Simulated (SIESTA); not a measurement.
Write the native input for SIESTA 5.4.2 that does the following.

| Item | Value |
| --- | --- |
| Task | relaxation of cell and atoms |
| Functional | PBEsol |
| Potentials or basis | PseudoDojo 0.4 standard (PBEsol files) |
| Basis | DZP (energy shift 0.002 Ry) |
| Grid cutoff | 800 Ry |
| Energy shift | 0.002 Ry |
| k mesh | 6 × 6 × 6 |
| Occupations | fermi-dirac, width 0.05 eV |
| Spin | collinear spin, ferromagnetic start |
| Starting moments | [1.0, 1.0] μB |
| optimiser | Broyden |
| force tolerance | 0.04 eV/Å |

TiNi:

```xyz
2
Lattice="2.9881 0.0000 0.0000 0.0000 2.9881 0.0000 0.0000 0.0000 2.9881" Properties=species:S:1:pos:R:3 pbc="T T T"
Ni    0.0000    0.0000    0.0000
Ti    1.4940    1.4940    1.4940
```

The cell comes from a database or a generator and needn't be the stable form of this composition.

These files were run (other wordings do the same):

TiNi.fdf

```
SystemName                      TiNi
SystemLabel                     TiNi
NumberOfSpecies                 2
NumberOfAtoms                   2
%block ChemicalSpeciesLabel
  1  28 Ni
  2  22 Ti
%endblock ChemicalSpeciesLabel

LatticeConstant                 1.0 Ang
%block LatticeVectors
     2.9880661300     0.0000000000     0.0000000000
     0.0000000000     2.9880661300     0.0000000000
     0.0000000000     0.0000000000     2.9880661300
%endblock LatticeVectors
AtomicCoordinatesFormat         Fractional
%block AtomicCoordinatesAndAtomicSpecies
     0.0000000000     0.0000000000     0.0000000000  1  Ni
     0.5000000000     0.5000000000     0.5000000000  2  Ti
%endblock AtomicCoordinatesAndAtomicSpecies

%block kgrid.MonkhorstPack
    6   0   0  0.0
    0   6   0  0.0
    0   0   6  0.0
%endblock kgrid.MonkhorstPack
XC.Functional                   GGA
XC.Authors                      PBEsol
PAO.BasisSize                   DZP
PAO.EnergyShift                 0.002 Ry
Mesh.Cutoff                     800 Ry
Spin                            polarized
%block DM.InitSpin
    1   1.000
    2   1.000
%endblock DM.InitSpin
OccupationFunction              FD
ElectronicTemperature           0.05 eV
MaxSCFIterations                200
SCF.MustConverge                false
SCF.Mixer.Method                Pulay
SCF.Mixer.Weight                0.1
SCF.Mixer.History               10
SCF.DM.Tolerance                5.0e-05
SCF.H.Tolerance                 1.0e-03 eV
WriteForces                     true
Charge.Mulliken                 end
MD.TypeOfRun                    Broyden
MD.Steps                        40
MD.MaxForceTol                  0.04 eV/Ang
MD.MaxDispl                     0.1 Ang
WriteCoorStep                   true
AtomCoorFormatOut               Fractional
MD.VariableCell                 true
MD.MaxStressTol                 0.1 GPa
```

Potentials or basis: PseudoDojo 0.4 standard (PBEsol files), DZP (energy shift 0.002 Ry).

Run with:

```console
$ siesta TiNi.fdf > TiNi.out 2>&1
```

It gave:

```json
{
 "Relaxed volume": "13.05 Å³/atom",
 "Relaxed cell": "a = 2.966 Å, b = 2.966 Å, c = 2.966 Å, α = 90.00°, β = 90.00°, γ = 90.00°",
 "Space group after relaxing (to 0.05 Å)": "Pm-3m (No. 221)",
 "Energy gained by relaxing": "3.2 meV/atom",
 "Ionic steps": "4",
 "Pressure after relaxing": "-0.1 GPa",
 "Band gap on the k mesh": "none (metal or under the smearing width)",
 "Net moment": "0.51 μB per cell",
 "Site moments": "Ni +0.19; Ti +0.32 μB"
}
```

Caveat: semicore shells carry a single zeta, which can move pressures by several GPa and volumes by a few percent; the basis of atomic orbitals isn't converged, which shifts pressures, moduli and gaps.

Run time: 8.2 min on 1 thread of Arm Neoverse V1 (shared host), peak memory 0.36 GiB.
